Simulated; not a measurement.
# Electric field gradients in LaPO₄

The cell is a computed structure from the Materials Project (it need not be an observed phase), taken as it stands.

Space group P6_222 (No. 180); a = 7.2181, c = 6.4553 Å, γ = 120.00°.

```
site  Wyckoff  site symmetry       x       y       z
  La       3c            222  0.0000  0.5000  0.6667
   P       3d            222  0.0000  0.5000  0.1667
   O      12k              1  0.4475  0.3115  0.9787
```

One atom of each set is listed.

Method: Kohn–Sham DFT, PBE, plane waves and PAW, scalar-relativistic, 420 eV cutoff, Γ-centred 4×4×4 k-points, Fermi–Dirac smearing 0.02 eV.

C_Q = eQV_zz/h, which is 24.18 MHz for Q = 1 b and V_zz = 10²¹ V/m²; η = (V_xx − V_yy)/V_zz.

139La: I = 7/2, Q = 206.0 mb; ¹⁷O: I = 5/2, Q = -25.58 mb. Nuclear quadrupole moments: year-2017 set (Pyykkö).

(1) Which values are expected at the nuclei?

Answers

(1) 

```
site  atoms                              first shell  V_zz (10²¹ V/m²)     η  C_Q (MHz)
  La      3                       8 O at 2.46–2.59 Å            -14.45  0.48      -72.0
   P      3                            4 O at 1.54 Å             -0.62  0.11          –
   O     12  1 P at 1.54 Å; also 2 La at 2.46–2.59 Å              7.39  0.20      -4.57
```

At O V_zz points along its bond to P (within 3°).

P has no stable isotope with a ground-state quadrupole moment in the table, so no C_Q is given.

The largest force is 0.8 eV/Å, so the atoms aren't at the calculated equilibrium and relaxing them would move these values. Without spin–orbit coupling (the program notes it for La) the gradients can shift by some per cent, and by up to a factor of two, as the program warns.

Time and hardware: the run behind this (18 atoms in its input) took 20 s on one thread of Intel Xeon 6975P-C (Granite Rapids). Launch command: `dft run input.yaml --threads 1 --pin off --max-ram 2560MiB --backend cpu --events-out ev --progress --plain --runs-dir out`. The host was shared, so the time is rough. The program was a development build.
